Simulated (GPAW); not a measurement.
# MoS2 (R3m) in GPAW: equation of state with r2SCAN

Aim: the equation of state of MoS2 with r2SCAN.

Program: GPAW 26.7.0. These are calculated values, not measurements. Logs are shortened: lines on timing, memory, paths and dates and some standing lists are left out, and cuts for length are marked. The log counts tension as positive stress, the text compression.

### 1 The structure

The structure is trigonal, space group R3m (No. 160). Conventional cell: a = 3.160 Å, b = 3.160 Å, c = 18.450 Å, α = 90.00°, β = 90.00°, γ = 120.00°. Around Mo (site symmetry 3m) lie 6 S at 2.39 Å. S (site symmetry 3m) is surrounded by 3 Mo at 2.39 Å. S (site symmetry 3m) has 3 Mo at 2.39 Å as nearest neighbours.

Measurements of this composition are mostly on another form, of space group No. 194.

### 2 Equation of state, r2SCAN

Input file run.py:

```python
from ase import Atoms
from ase.eos import EquationOfState
from ase.io import Trajectory
from ase.units import GPa
from ase.parallel import parprint
from gpaw import GPAW, PW

atoms = Atoms(['Mo', 'S', 'S'],
              cell=[[1.58, 0.9122134253, 6.15],
                    [-1.58, 0.9122134253, 6.15],
                    [0.0, -1.8244268506, 6.15]],
              scaled_positions=[[0.0, 0.0, 0.0],
                                [0.417, 0.417, 0.417],
                                [0.25, 0.25, 0.25]],
              pbc=True)

traj = Trajectory('eos.traj', 'w')
volumes, energies = [], []
for x in [0.94, 0.96, 0.98, 1.0, 1.02, 1.04, 1.06]:
    a = atoms.copy()
    a.set_cell(atoms.cell * x**(1 / 3), scale_atoms=True)
    calc = GPAW(mode=PW(600),
                xc='MGGA_X_R2SCAN+MGGA_C_R2SCAN',
                kpts={'size': (7, 7, 7), 'gamma': True},
                occupations={'name': 'fermi-dirac', 'width': 0.05},
                nbands=25,
                convergence={'density': 1e-05, 'energy': 1e-05},
                maxiter=150,
                txt=f'eos-{x:.2f}.txt')
    a.calc = calc
    energies.append(a.get_potential_energy(force_consistent=True))
    volumes.append(a.get_volume())
    p = -a.get_stress()[:3].mean() / GPa
    calc.write(f'eos-{x:.2f}.gpw')
    traj.write(a)
    parprint(f'{x:.2f} {volumes[-1]:10.4f} A^3 {energies[-1]:14.6f} eV {p:9.3f} GPa', flush=True)

v0, e0, B = EquationOfState(volumes, energies, eos='birchmurnaghan').fit()
parprint(f'V0 = {v0:.4f} A^3, E0 = {e0:.6f} eV, B0 = {B / GPa:.2f} GPa')
```

Potentials or basis: GPAW PAW data sets (gpaw-data 1.2.1), pw.

On the command line:

```sh
> OMP_NUM_THREADS=1 mpirun -n 4 gpaw python run.py
```

Log:

```text
__  _  _
 | _ |_)|_||  |
 |__||  | ||/\| - 26.7.0

Input parameters:
  mode=PW(ecut=600.0),
  convergence={'density': 1e-05, 'energy': 1e-05},
  kpts=MonkhorstPack(size=(7, 7, 7), gamma=True),
  maxiter=150,
  nbands=25,
  occupations=Occupations(name='fermi-dirac', width=0.05),
  xc=XC(name='MGGA_X_R2SCAN+MGGA_C_R2SCAN')

Diagonalizing LCAO Hamiltonian
Converting LCAO to pw mode

       S

       S

       Mo

Atoms  # Å, Bohr magnetons
|   | symbol |         x |         y |        z |    initial magnetic moments |
|---|--------|-----------|-----------|----------|-----------------------------|
| 0 |     Mo |  0.000000 |  0.000000 | 0.000000 | ( 0.0000,  0.0000,  0.0000) |
| 1 |      S | -0.000000 | -0.000000 | 7.536593 | ( 0.0000,  0.0000,  0.0000) |
| 2 |      S | -0.000000 |  0.000000 | 4.518341 | ( 0.0000,  0.0000,  0.0000) |

Unit cell  # Å
| periodic |         x |         y |        z |  lengths |    angles |
|----------|-----------|-----------|----------|----------|-----------|
|      yes |  1.547746 |  0.893592 | 6.024455 | 6.283954 | 28.517500 |
|      yes | -1.547746 |  0.893592 | 6.024455 | 6.283954 | 28.517500 |
|      yes |  0.000000 | -1.787183 | 6.024455 | 6.283954 | 28.517500 |

Number of symmetries: 6
Symmetry operations  # r_c * U_cc + t_c -> r_c
|   | kind |            matrix            |
|---|------|------------------------------|
| 0 |  E   |  1, 0, 0,  0, 1, 0,  0, 0, 1 |
| 1 |  σ   |  1, 0, 0,  0, 0, 1,  0, 1, 0 |
| 2 |  σ   |  0, 1, 0,  1, 0, 0,  0, 0, 1 |
| 3 |  C3  |  0, 1, 0,  0, 0, 1,  1, 0, 0 |
| 4 |  C3  |  0, 0, 1,  1, 0, 0,  0, 1, 0 |
| 5 |  σ   |  0, 0, 1,  0, 1, 0,  1, 0, 0 |

BZ-sampling:
  Number of BZ points: 343
  Number of IBZ points: 44

  Monkhorst-Pack size: [7, 7, 7]
  Monkhorst-Pack shift: [0, 0, 0]

K-points  # in reciprocal-cell coordinates
|     |                                coordinates |     weight |
|-----|--------------------------------------------|------------|
|   0 | (  0.00000000,   0.00000000,   0.00000000) | 0.00291545 |
|   1 | (  0.14285714,   0.00000000,  -0.14285714) | 0.01749271 |
|   2 | (  0.14285714,   0.00000000,   0.00000000) | 0.01749271 |
|   3 | (  0.14285714,   0.14285714,  -0.14285714) | 0.01749271 |
|   4 | (  0.14285714,   0.14285714,   0.00000000) | 0.01749271 |
|   5 | (  0.14285714,   0.14285714,   0.14285714) | 0.00583090 |
|   6 | (  0.28571429,  -0.14285714,  -0.14285714) | 0.01749271 |
|   7 | (  0.28571429,   0.00000000,  -0.28571429) | 0.01749271 |
|   8 | (  0.28571429,   0.00000000,  -0.14285714) | 0.03498542 |
|   9 | (  0.28571429,   0.00000000,   0.00000000) | 0.01749271 |
| ... |                                            |            |
|  43 | (  0.42857143,   0.42857143,   0.42857143) | 0.00583090 |

Plane wave coefficients: 1689
Cutoff: 600.0 eV

Spin-components: 1 (collinear spins)
Bands:           25
Projectors:      16
Spin-degeneracy: 2
Datatype:        complex128

Parallelization:
  kpt:    4
  domain: 1
  band:   1

Density:
  Valence electrons: 26.0
  Components: 1
  Grid points: [36 36 36]
  Charge: 0.0  # |e|

Potential:
  Grid points: [36 36 36]

species:
  Mo:
    name:    Molybdenum
    Z:       42.0
    valence: 14
    core:    28
    charge:  0.0  # [|e|]
    compensation charges:
      type: gauss
      rc: 0.38  # [Å]
      lmax: 2
    cutoffs:
      filter: 2.16  # [Å]
      core: 1.42  # [Å]
    projectors
    | kind |    occ | energy [eV] | rcut [Å] |
    |------|--------|-------------|----------|
    |   4s |  2.000 |     -64.307 |    1.238 |
    |   5s |  1.000 |      -4.084 |    1.238 |
    |   4p |  6.000 |     -38.491 |    1.296 |
    |   5p |  0.000 |      -1.044 |    1.296 |
    |   4d |  5.000 |      -3.754 |    1.296 |
    |    d |        |      23.458 |    1.296 |

    Using partial waves for Mo as LCAO basis

  S:
    name:    Sulfur
    Z:       16.0
    valence: 6
    core:    10
    charge:  0.0  # [|e|]
    compensation charges:
      type: gauss
      rc: 0.24  # [Å]
      lmax: 2
    cutoffs:
      filter: 1.77  # [Å]
      core: 1.66  # [Å]
    projectors
    | kind |    occ | energy [eV] | rcut [Å] |
    |------|--------|-------------|----------|
    |   3s |  2.000 |     -17.254 |    0.974 |
    |   3p |  4.000 |      -7.008 |    0.979 |
    |    s |        |       9.957 |    0.974 |
    |    p |        |      20.203 |    0.979 |
    |    d |        |       0.000 |    0.900 |

    Using partial waves for S as LCAO basis

Reference energy: -131849.312427  # eV

eigensolver:
  PPCG
  Converge bands: occupied
  niter=2

density mixing:
  MSR1-Mixer
  Pratt-step length: 0.05
  Maximum mixing coefficient: 0.75
  Old densities: 10
  SVD Regularization: 0.005
  Good broyden scale: 1.0
  Trust region scale: 1.0
  Backstep threshold: 4.0
  History deletion threshold: 6.0
  Fourier metric: weight=20.0, sigma=0.015

occupation numbers:
  Fermi-Dirac:
    width: 0.0500  # eV

poisson solver:
  ecut: 4800.0  # eV

xc functional:
  name: MGGA_X_R2SCAN+MGGA_C_R2SCAN with 2 nearest neighbor stencil

convergence criteria:
[... 6 lines left out ...]
|iter     | |      energy | eigst |  dens |
|---------|-|-------------|-------|-------|
|iter:   1| |  -50.183560 | +0.46 |       |
|iter:   2| |  -42.249057 | -1.24 | -1.02 |
|iter:   3| |  -41.381742 | -1.00 | -1.06 |
|iter:   4| |  -41.358944 | -2.07 | -1.45 |
|iter:   5| |  -41.359869 | -2.53 | -1.66 |
|iter:   6| |  -41.353369 | -2.88 | -1.91 |
|iter:   7| |  -41.353826 | -4.38 | -2.84 |
|iter:   8| |  -41.353838 | -5.33 | -3.27 |
|iter:   9| |  -41.353830c| -5.98 | -3.52 |
|iter:  10| |  -41.353831c| -7.31 | -4.26 |
|iter:  11| |  -41.353831c| -8.20c| -4.77 |
|iter:  12| |  -41.353831c| -8.50c| -5.46c|

Converged in 12 steps
Energy contributions relative to reference atoms: (reference = -131849.312427)

Energy contributions:
  Kinetic:           3.569943
  Coulomb:          -6.447612
  Zero:             -0.457837
  External:          0.000000
  Xc:              -38.018325
  Entropy:          -0.000000
  Spinorbit:         0.000000
  ----------------------------
  Free energy:     -41.353831
  Extrapolated:    -41.353831

dipole moment: (0.000000, 0.000000, -85.040313)  # |e|*Ang

Fermi level: 9.690
Eigenvalues  # (at kpt = [0.000, 0.000, 0.000])
| band index |      eig [eV] | occ [0-2] |
|------------|---------------|-----------|
|          0 |       -54.485 |     2.000 |
|        ... |               |           |
|          5 |        -5.158 |     2.000 |
|          6 |         1.399 |     2.000 |
|          7 |         5.208 |     2.000 |
|          8 |         5.208 |     2.000 |
|          9 |         6.487 |     2.000 |
|         10 |         6.487 |     2.000 |
[... 8 lines left out ...]
|         19 |        18.464 |     0.000 |
|         20 |        19.845 |     0.000 |
|        ... |               |           |
|         24 |        23.428 |     0.000 |

Gap: 1.171 eV
Transition (v -> c):
  (s=0, k=43, n=12, [0.43, 0.43, 0.43]) -> (s=0, k=1, n=13, [0.14, 0.00, -0.14])
Direct/indirect transitions are different
Direct gap: 2.364 eV
Transition at: (s=0, k=43, n=12, [0.43, 0.43, 0.43])

Stress tensor  # eV/Ang^3
|         x |         y |         z |
|-----------|-----------|-----------|
| -0.095302 |  0.000000 | -0.000000 |
|  0.000000 | -0.095302 | -0.000000 |
| -0.000000 | -0.000000 | -0.105886 |

# Writing to eos-0.94.gpw (mode='')
```

Wall time 13 min (4 MPI ranks of Arm Neoverse V2, shared host); peak memory 0.83 GiB.

What came out:

```
Equilibrium volume                        : 18.22 Å³/atom (rough: see the caveat)
Bulk modulus at fixed shape and positions : 148 GPa (rough)
```

Energy against volume, from the lowest point:
| volume (Å³/atom) | energy (meV/atom) |
| --- | --- |
| 16.664 | 71.09 |
| 17.019 | 40.64 |
| 17.373 | 19.23 |
| 17.728 | 5.94 |
| 18.083 | 0.00 |
| 18.437 | 0.68 |
| 18.792 | 7.35 |

Caveat: the cell was scaled at fixed shape and fractional positions, which overstates the stiffness of a crystal with free parameters, most of all of layers and chains; the PAW data sets were made with another functional, which shifts forces and pressure a little; the program warned that so skewed a cell can give wrong results.
